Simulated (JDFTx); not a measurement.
# GaBi under changes of volume

One of the cells (32.238 Å³/atom); the others are scaled copies at fixed shape and fractional positions:

```
CELL_PARAMETERS angstrom
0.00000 3.18266 3.18266
3.18266 0.00000 3.18266
3.18266 3.18266 0.00000
ATOMIC_POSITIONS crystal
Bi 0.00000 0.00000 0.00000
Ga 0.75000 0.75000 0.75000
```

The cell comes from a database or a generator and needn't be the stable form of this composition.

```yaml
Program: JDFTx 1.7.0 (patched build)
Functional: PBE
Potentials_or_basis: PseudoDojo-SR-PBE-0.4.1-standard (Bi) + PseudoDojo-SR-PBE-0.5-standard (Ga) with smoothed tails
Cutoff: 1088 eV
Density_cutoff: 8708 eV
k_mesh: 7 × 7 × 7
Occupations: fermi-dirac, width 0.05 eV
Spin: no spin polarisation
```

```csv
volume (Å³/atom),energy over the lowest point (meV/atom),pressure (GPa)
30.304,?,?
30.949,28.97,3.7
31.594,16.30,2.6
32.238,7.49,1.7
32.883,2.16,0.9
33.528,0.00,0.2
34.173,0.66,-0.5
```

What does the run at 30.304 Å³/atom give?

Energy over the lowest point 45.95 meV/atom; pressure 4.8 GPa.

Worked out: A Birch-Murnaghan fit of order 3 (a polynomial in V^(-2/3)) to the other rows has its minimum at 33.69 Å³/atom with B0 = V·E''(V) = 36 GPa and B' = 4.3. It gives 45.94 meV/atom at 30.304 Å³/atom, against the run's 45.95, and -dE/dV = 4.8 GPa, against 4.8.

Energies are extrapolated to zero smearing.

Run times: 7 timed runs behind this (PBE equation of state; inputs of 2 atoms) took 2.7 to 3.8 min of wall time each (median 3.8 min), on one thread of Arm Neoverse N1. Launch command: `jdftx -c 1 -i GaBi.in -o GaBi.out`. The hosts were shared with other jobs.
